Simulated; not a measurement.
# Convergence test, Ti5Al2C3

Level of theory: DFT PBE, scalar-relativistic, plane waves, PAW.

```
Ti Al C
1.0
     1.45501    0.91285   16.30443
    -1.58977    0.88645   16.31865
    -0.09024   -1.79158   16.31112
Ti Al C
5 2 3
Direct
  0.50023 0.48017 0.52658
  0.77914 0.79485 0.77832
  0.68354 0.69518 0.69116
  0.31147 0.29971 0.31374
  0.23139 0.20854 0.20598
  0.58684 0.60420 0.60250
  0.42772 0.39269 0.38973
  0.86701 0.84018 0.86682
  0.15407 0.12221 0.13697
  0.00178 0.00445 0.99339
```

```
plane-wave cutoff : 420 eV
occupation rule   : Gaussian smearing, 0.1 eV
spin treatment    : unpolarised
```

The atoms stay fixed while the k-point mesh is varied. ΔE is the energy extrapolated to zero smearing, less that of the reference run (10×10×10). The cell was strained and its atoms displaced at random, so that forces don't vanish. The meshes are Γ-centred. Pressure is positive in compression.

Times are rough; the reference took 4.3 min on 2 threads of Arm Neoverse N1, with other jobs on the host, peak memory 2.2 GiB.

Tried: 1×1×1, 2×2×2, 4×4×4, 6×6×6, 8×8×8, 10×10×10. From which k-point mesh on does the energy per atom stay within 100, 10 and 1 meV of the reference?

4×4×4 for 100 meV, 6×6×6 for 10 meV, none but the reference for 1 meV. The reference itself isn't shown to be converged. At 6×6×6, where the energy is within 10 meV, force components still miss by up to 0.083 eV/Å, where the largest force is 2.863 eV/Å.

| mesh | ΔE (meV/atom) | P (GPa) | largest change of a force component (eV/Å) | irreducible points | wall time (s) |
| --- | --- | --- | --- | --- | --- |
| 1×1×1 | -142 | 2.63 | 11.072 | 1 | 2.5 |
| 2×2×2 | -243 | -2.79 | 1.075 | 8 | 3.6 |
| 4×4×4 | 23.2 | -0.62 | 0.256 | 36 | 19 |
| 6×6×6 | -2.06 | -0.54 | 0.083 | 112 | 58 |
| 8×8×8 | 3.30 | -0.56 | 0.036 | 260 | 130 |
| 10×10×10 | 0.00 | -0.58 | 0.000 | 504 | 260 |

10 further runs of this set didn't finish or converge.